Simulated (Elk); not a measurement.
Eigenvalues along a path: CdAu

```
Cd Au
1.0
     3.32000    0.00000    0.00000
     0.00000    3.32000    0.00000
     0.00000    0.00000    3.32000
Cd Au
1 1
Direct
  0.50000 0.50000 0.50000
  0.00000 0.00000 0.00000
```

The cell is entry 1510074 of the Crystallography Open Database, unrelaxed.

All numbers are LDA results (scalar-relativistic) from Elk 11.2.3 (with local patches), with a Γ-centred 10×10×10 k mesh, Fermi–Dirac smearing of 0.054 eV, R·Kmax = 7.5, lmax = 8, sphere radii Cd 2.48, Au 2.67 bohr, no spin polarisation. Methods: all-electron APW+lo with Dirac cores.

Spin–orbit coupling is left out of the bands (the Dirac cores keep it), which matters for the heavy atoms. Elk's basis wasn't converged run by run.

Path points, in fractions of the reciprocal vectors: Γ (0.000, 0.000, 0.000), X (0.000, 0.500, 0.000), M (0.500, 0.500, 0.000), R (0.500, 0.500, 0.500). The distance column jumps between branches of the path. Levels in eV from the Fermi level; bands 14 to 31, counted from the lowest band of the run. The gap is zero.

```
# k(1/Å) point b14 b15 b16 b17 b18 b19 b20 b21 b22 b23 b24 b25 b26 b27 b28 b29 b30 b31
0.000 Γ -9.79 -9.41 -9.41 -8.65 -8.65 -8.65 -4.92 -4.92 -3.59 -3.59 -3.59 4.77 4.77 4.77 8.15 12.07 12.07 16.34
0.158 - -9.68 -9.39 -9.37 -8.66 -8.66 -8.64 -4.94 -4.89 -3.67 -3.67 -3.61 3.85 5.00 5.00 8.76 12.02 12.52 16.15
0.315 - -9.38 -9.34 -9.22 -8.68 -8.68 -8.61 -5.00 -4.80 -3.89 -3.89 -3.65 2.16 5.64 5.64 9.44 11.87 13.97 15.73
0.473 - -9.27 -9.16 -8.73 -8.71 -8.71 -8.57 -5.09 -4.70 -4.15 -4.15 -3.71 0.43 6.63 6.63 9.75 11.66 15.24 15.31
0.631 - -9.20 -9.02 -8.74 -8.74 -8.54 -8.02 -5.18 -4.64 -4.39 -4.39 -3.78 -1.10 7.87 7.87 9.99 11.45 13.49 14.19
0.789 - -9.14 -8.91 -8.76 -8.76 -8.51 -7.25 -5.25 -4.73 -4.55 -4.55 -3.83 -2.20 9.29 9.29 10.37 11.29 12.07 12.55
0.946 X -9.12 -8.88 -8.77 -8.77 -8.50 -6.83 -5.27 -4.89 -4.61 -4.61 -3.85 -2.60 10.64 10.64 10.92 11.12 11.12 11.15
1.104 - -9.10 -8.87 -8.85 -8.79 -8.53 -6.64 -5.21 -5.20 -4.55 -4.21 -3.83 -2.59 8.76 9.12 10.76 11.11 11.21 12.32
1.262 - -9.09 -9.07 -8.84 -8.74 -8.64 -6.15 -5.55 -5.02 -4.38 -3.82 -3.65 -2.53 6.69 7.20 11.09 11.10 11.26 12.70
1.419 - -9.29 -9.11 -8.90 -8.77 -8.57 -5.79 -5.48 -4.72 -4.17 -3.80 -3.04 -2.44 4.70 5.46 11.05 11.33 11.60 12.41
1.577 - -9.47 -9.14 -8.96 -8.91 -8.39 -5.92 -4.92 -4.18 -3.97 -3.79 -2.44 -2.30 2.85 3.96 11.00 11.40 11.97 12.19
1.735 - -9.59 -9.17 -9.01 -8.99 -8.25 -5.98 -4.66 -3.82 -3.78 -3.49 -2.00 -1.91 1.27 2.86 10.95 11.46 11.62 12.71
1.893 M -9.62 -9.18 -9.02 -9.02 -8.19 -5.98 -4.58 -3.76 -3.76 -3.19 -1.67 -1.67 0.46 2.43 10.94 11.48 11.48 12.93
2.050 - -9.58 -9.17 -9.01 -8.99 -8.25 -5.98 -4.66 -3.83 -3.76 -3.43 -2.51 -1.31 1.03 2.95 10.91 11.45 11.63 12.77
2.207 - -9.48 -9.15 -8.97 -8.90 -8.38 -6.03 -4.89 -3.98 -3.83 -3.75 -3.67 -0.54 1.44 4.57 10.45 11.39 12.06 12.92
2.365 - -9.33 -9.13 -8.92 -8.77 -8.58 -6.45 -5.09 -4.33 -4.19 -4.14 -3.73 0.39 1.66 6.70 9.43 11.33 12.75 13.78
2.522 - -9.18 -9.15 -8.84 -8.79 -8.66 -7.31 -5.01 -4.54 -4.46 -4.22 -3.70 1.40 1.93 8.25 8.96 11.37 13.66 15.06
2.680 - -9.22 -9.07 -9.01 -8.78 -8.60 -8.13 -4.94 -4.66 -4.40 -4.17 -3.67 2.34 2.43 7.09 10.54 12.11 14.51 15.21
2.837 - -9.30 -9.20 -9.18 -8.71 -8.60 -8.59 -4.95 -4.79 -4.07 -4.00 -3.64 2.96 3.41 6.06 10.49 13.12 13.66 14.38
2.995 - -9.55 -9.36 -9.33 -8.68 -8.66 -8.62 -4.94 -4.88 -3.78 -3.77 -3.61 3.79 4.22 5.27 9.51 12.30 12.71 15.81
3.152 - -9.76 -9.40 -9.40 -8.66 -8.65 -8.65 -4.92 -4.92 -3.61 -3.61 -3.59 4.61 4.70 4.83 8.35 12.09 12.15 16.30
3.231 Γ -9.79 -9.41 -9.41 -8.65 -8.65 -8.65 -4.92 -4.92 -3.59 -3.59 -3.59 4.77 4.77 4.77 8.15 12.07 12.07 16.34
3.309 - -9.76 -9.40 -9.40 -8.66 -8.66 -8.65 -4.92 -4.92 -3.62 -3.60 -3.60 4.65 4.75 4.75 8.35 12.12 12.12 16.32
3.465 - -9.55 -9.34 -9.34 -8.67 -8.67 -8.62 -4.91 -4.91 -3.83 -3.66 -3.66 4.04 4.56 4.56 9.69 12.46 12.46 16.03
3.621 - -9.24 -9.24 -9.19 -8.72 -8.72 -8.52 -4.87 -4.87 -4.12 -3.79 -3.79 3.43 4.25 4.25 11.62 13.05 13.05 15.15
3.777 - -9.10 -9.10 -8.97 -8.78 -8.78 -8.15 -4.78 -4.78 -4.31 -3.97 -3.97 2.96 3.88 3.88 13.12 13.12 13.16 14.31
3.933 - -9.00 -8.95 -8.95 -8.86 -8.86 -7.49 -4.67 -4.67 -4.24 -4.14 -4.14 2.63 3.53 3.53 11.05 11.87 11.87 15.67
4.089 - -9.11 -8.94 -8.94 -8.77 -8.77 -6.82 -4.69 -4.69 -4.15 -4.15 -3.76 2.40 3.26 3.26 8.83 10.45 10.45 15.37
4.245 - -9.21 -9.01 -9.01 -8.61 -8.61 -6.31 -4.93 -4.93 -3.92 -3.92 -2.83 2.24 3.13 3.13 6.88 9.10 9.10 13.33
4.401 - -9.25 -9.07 -9.07 -8.46 -8.46 -5.99 -5.22 -5.22 -3.64 -3.64 -1.54 2.15 3.17 3.17 5.28 7.85 7.85 11.03
4.558 - -9.23 -9.10 -9.10 -8.31 -8.31 -5.83 -5.49 -5.49 -3.38 -3.38 -0.06 2.11 3.39 3.39 4.14 6.75 6.75 8.77
4.714 - -9.17 -9.13 -9.13 -8.21 -8.21 -5.77 -5.68 -5.68 -3.21 -3.21 1.32 2.11 3.66 3.76 3.76 5.85 5.85 6.70
4.870 R -9.13 -9.13 -9.13 -8.16 -8.16 -5.75 -5.75 -5.75 -3.14 -3.14 1.87 2.11 4.02 4.02 4.02 5.42 5.42 5.42
5.027 - -9.16 -9.13 -9.12 -8.23 -8.19 -5.76 -5.68 -5.68 -3.23 -3.18 1.38 2.06 3.30 3.73 4.20 5.48 6.43 6.44
5.185 - -9.24 -9.11 -9.11 -8.38 -8.26 -5.79 -5.51 -5.48 -3.48 -3.28 0.31 1.30 3.22 3.74 4.71 5.70 8.06 8.23
5.342 - -9.30 -9.07 -9.05 -8.56 -8.36 -5.80 -5.28 -5.27 -3.82 -3.46 -0.78 0.13 3.88 4.08 5.49 6.06 9.80 10.27
5.499 - -9.31 -9.02 -8.98 -8.74 -8.48 -5.78 -5.19 -5.06 -4.20 -3.68 -1.62 -1.02 4.69 4.84 6.47 6.60 11.56 12.39
5.657 - -9.25 -8.96 -8.88 -8.85 -8.61 -5.70 -5.43 -4.87 -4.56 -3.80 -2.15 -2.07 5.58 6.02 7.31 7.58 13.11 14.34
5.814 - -9.12 -9.01 -8.89 -8.75 -8.69 -5.92 -5.56 -4.89 -4.74 -3.83 -3.01 -2.43 6.74 7.36 8.21 8.73 13.84 15.00
5.972 - -9.07 -8.94 -8.82 -8.82 -8.58 -6.44 -5.34 -5.12 -4.65 -3.84 -3.81 -2.55 8.18 8.82 9.28 9.80 13.24 13.38
6.129 - -9.11 -8.87 -8.80 -8.78 -8.51 -6.78 -5.25 -5.01 -4.61 -4.44 -3.84 -2.60 9.85 10.36 10.50 10.53 11.75 11.88
6.208 X -9.12 -8.88 -8.77 -8.77 -8.50 -6.83 -5.27 -4.89 -4.61 -4.61 -3.85 -2.60 10.64 10.64 10.92 11.12 11.12 11.15
7.546 R -9.13 -9.13 -9.13 -8.16 -8.16 -5.75 -5.75 -5.75 -3.14 -3.14 1.87 2.11 4.02 4.02 4.02 5.42 5.42 5.42
7.692 - -9.15 -9.13 -9.13 -8.25 -8.17 -5.77 -5.68 -5.68 -3.25 -3.14 1.54 2.13 3.25 3.25 4.67 5.65 6.22 6.22
7.837 - -9.23 -9.12 -9.12 -8.43 -8.18 -5.81 -5.49 -5.49 -3.52 -3.15 1.06 2.10 2.10 2.18 6.06 6.31 7.46 7.46
7.983 - -9.34 -9.10 -9.10 -8.66 -8.18 -5.86 -5.16 -5.16 -3.87 -3.16 0.75 0.97 0.97 2.25 7.32 7.76 8.73 8.73
8.128 - -9.45 -9.07 -9.07 -8.89 -8.19 -5.91 -4.73 -4.73 -4.19 -3.17 -0.07 -0.07 0.58 2.32 8.56 9.60 9.90 9.90
8.274 - -9.55 -9.06 -9.04 -9.04 -8.19 -5.95 -4.43 -4.24 -4.24 -3.18 -0.97 -0.97 0.49 2.38 9.84 10.85 10.85 11.40
8.420 - -9.61 -9.16 -9.03 -9.03 -8.19 -5.97 -4.56 -3.84 -3.84 -3.19 -1.58 -1.58 0.46 2.42 10.79 11.41 11.41 12.72
8.492 M -9.62 -9.18 -9.02 -9.02 -8.19 -5.98 -4.58 -3.76 -3.76 -3.19 -1.67 -1.67 0.46 2.43 10.94 11.48 11.48 12.93
```

Timing: the Elk run behind this (2 atoms in its input) took 31 s of wall time on one thread of Arm Neoverse V2. Command: `OMP_NUM_THREADS=1 elk`. The host was shared with other jobs, which can slow a run.
